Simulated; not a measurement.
## EuZn: changes ranked by their effect on the pressure

```yaml
crystal:
  lattice:
    - [3.74120, 0.00000, 0.00000]
    - [0.00000, 3.74120, 0.00000]
    - [0.00000, 0.00000, 3.74120]
  atoms:
    - { symbol: Eu, position: [0.00000, 0.00000, 0.00000] }
    - { symbol: Zn, position: [0.50000, 0.50000, 0.50000] }
```

Atoms are numbered in the order listed.

The cell is the one relaxed in the Materials Project (mp-1261), not relaxed further here; entries there can be hypothetical.

Semilocal functionals without a Hubbard term describe localised f shells poorly; where the shell is localised, the real material differs.

The magnetic state is the one reached from the start moments; no search over orders was made, so it needn't be the ground state.

Level of theory: DFT, PBE, all-electron LAPW, scalar-relativistic.

Settings: a Γ-centred 10×10×10 k mesh, Fermi–Dirac smearing of 0.03 eV, basis error target 0.5 meV/atom, spin-polarised from start moments Eu1 7 μB.

Spin–orbit coupling is off unless a change turns it on.

In this reference run the pressure is 0.2 GPa (positive in compression). Each change below is made alone, on the same k mesh, with fractional coordinates held unless an atom is moved; x, y and z are the Cartesian axes.

Problem. One change shifts the pressure by 0.0 GPa. Which?
A. volume scaled by 0.98
B. volume scaled by 1.02
C. x and y strained by -1.5 %, z held
D. z strained by +4 % at fixed volume

Solution. D. The others give: volume scaled by 0.98, +0.7 GPa; x and y strained by -1.5 %, z held, +1.1 GPa; volume scaled by 1.02, -0.7 GPa.

Run times: 5 timed runs behind this (inputs of 2 atoms) took 31 s to 2.8 min of wall time each (median 38 s), on one thread (processor not recorded). The program was a development build.
